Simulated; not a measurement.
**Polymorphs of K2Ga3**

Computed with DFT PBE, scalar-relativistic, plane waves, PAW. Settings: cutoff 420 eV, Γ-centred meshes no coarser than 0.19 Å⁻¹ for metals and 0.3 Å⁻¹ for insulators (2π included), Gaussian smearing.

All energies are static (0 K, no zero-point motion). Only the structures computed here compete, so a lower one can exist. The k mesh leaves about 4 meV/atom of noise in metals. No run is spin-polarised.

| # | started from | space group | atoms | V (Å³/atom) | ΔE (meV/atom) | gap on mesh (eV) |
| --- | --- | --- | --- | --- | --- | --- |
| 1 | database cell | I4/mmm (No. 139) | 10 | 28.6 | 0 | 0.30 |
| 2 | A-type sesquioxide type, changed | P-3m1 (No. 164) | 5 | 36.0 | 337 | 0.00 |

The lowest structure: Space group I4/mmm (No. 139), tetragonal, a = 6.195 Å, c = 14.921 Å. Around K on Wyckoff site e (2 atoms of the primitive cell) lie 1 K at 3.28 Å, 9 Ga at 3.73–3.74 Å and 4 K at 3.74 Å; around K on Wyckoff site d (2 atoms of the primitive cell) lie 4 Ga at 3.51 Å, 4 K at 3.74 Å, 4 Ga at 3.94 Å and 4 K at 4.38 Å; Ga on Wyckoff site i (4 atoms of the primitive cell) has 3 Ga at 2.54–2.58 Å and 2 Ga at 2.77 Å; Ga on Wyckoff site e (2 atoms of the primitive cell) has 4 Ga at 2.77 Å. Its energy against the elements is -0.160 eV/atom. Energies over the elements count from the lowest elemental structures computed at the same level, with no empirical corrections.

```xyz
10
Lattice="-3.0973 3.0973 7.4603 3.0973 -3.0973 7.4603 3.0973 3.0973 -7.4603" Properties=species:S:1:pos:R:3 pbc="T T T"
K     0.0000    0.0000    5.8211
K     0.0000    3.0973    3.7301
K     0.0000    0.0000    9.0995
K     3.0973    0.0000    3.7301
Ga    0.0000    1.8251    0.0000
Ga    0.0000    0.0000    2.0849
Ga    1.8251    0.0000    0.0000
Ga    0.0000    4.3695    0.0000
Ga    0.0000    0.0000   12.8356
Ga    4.3695    0.0000    0.0000
```

The second: Space group P-3m1 (No. 164), trigonal, a = 4.224 Å, c = 11.665 Å. K is coordinated by 7 Ga at 3.43–3.77 Å and 6 K at 4.22 Å; Ga on Wyckoff site a (1 atom of the primitive cell) is coordinated by 6 K at 3.62 Å and 6 Ga at 4.22 Å; Ga on Wyckoff site d (2 atoms of the primitive cell) is coordinated by 3 Ga at 2.50 Å.

Time and hardware: 6 of the runs behind this took 4.4 s to 8.6 min of wall time each (median 50 s), on one thread of Arm Neoverse V1 or Intel Xeon 6975P-C (Granite Rapids), where recorded. Launch command of the longest: `dft run input.yaml --threads 1 --pin off --max-ram 2560MiB --backend cpu --events-out ev --progress --plain --runs-dir out`. Some hosts were shared with other jobs. The program was a development build.
